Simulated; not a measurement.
K2Al2O3F2: ³⁹K NMR of the central transition

Cell: a computed structure from the Materials Project (it need not be an observed phase), atoms as given.

```cif
data_K2Al2O3F2
_symmetry_space_group_name_H-M 'C2/m'
_symmetry_Int_Tables_number 12
_cell_length_a 11.3870
_cell_length_b 8.2862
_cell_length_c 6.1868
_cell_angle_alpha 90.000
_cell_angle_beta 91.263
_cell_angle_gamma 90.000
loop_
_atom_site_label
_atom_site_type_symbol
_atom_site_symmetry_multiplicity
_atom_site_Wyckoff_symbol
_atom_site_fract_x
_atom_site_fract_y
_atom_site_fract_z
K1 K 4 i 0.8418 0.0000 0.3302
K2 K 4 i 0.6016 0.0000 0.7441
Al Al 8 j 0.6253 0.2991 0.1448
O9 O 4 e 0.2500 0.7500 0.0000
O10 O 4 i 0.8779 0.0000 0.7668
O11 O 4 g 0.5000 0.2379 0.0000
F F 8 j 0.6314 0.1851 0.3860
```

One atom of each set is listed; the run and its k-mesh use a cell of 18 atoms with edges of 7.04, 7.04, 6.19 Å.

The numbers come from a DFT calculation (PBE, plane waves and PAW, scalar-relativistic, 420 eV cutoff, Γ-centred 4×4×4 k-points, Fermi–Dirac smearing 0.02 eV).

³⁹K has I = 3/2 and Q = 60.30 mb (Pyykkö 2018); at 23.5 T its Larmor frequency is ν₀ = 46.7 MHz. Only the quadrupole interaction is simulated: positions count from each site's isotropic chemical shift, and shift anisotropy, dipolar and J coupling are left out.

Problem. What does the ³⁹K spectrum (static powder) show for each site?

Solution. 

```tsv
site	first shell	C_Q (MHz)	η	P_Q (MHz)	δ_QIS (ppm)	breadth (kHz)
K1	7 O at 2.72–3.52 Å, 4 F at 2.87–3.16 Å; also 6 Al at 3.41–3.66 Å, 1 K at 3.79 Å	-1.84	0.11	1.85	-39.1	10.4
K2	4 F at 2.72–3.15 Å, 5 O at 2.79–3.15 Å	2.22	0.07	2.23	-56.7	14.6
```

δ_QIS = −(ν_Q²/30ν₀²)[I(I+1) − 3/4](1 + η²/3) × 10⁶ ppm with ν_Q = 3|C_Q|/[2I(2I−1)]; it falls as 1/B₀² in ppm, and the breadth as 1/B₀ in kHz.

At K1 V_zz points along its shortest bond, to O (within 12°).

Hardware: 1 thread of Arm Neoverse V1 (aarch64; 8 cores open to the job, memory cap 2.5 GiB, no GPU), a shared host with a load of 0.2 a core. Wall time 47 s, CPU time 46 s, peak memory 0.73 GiB.
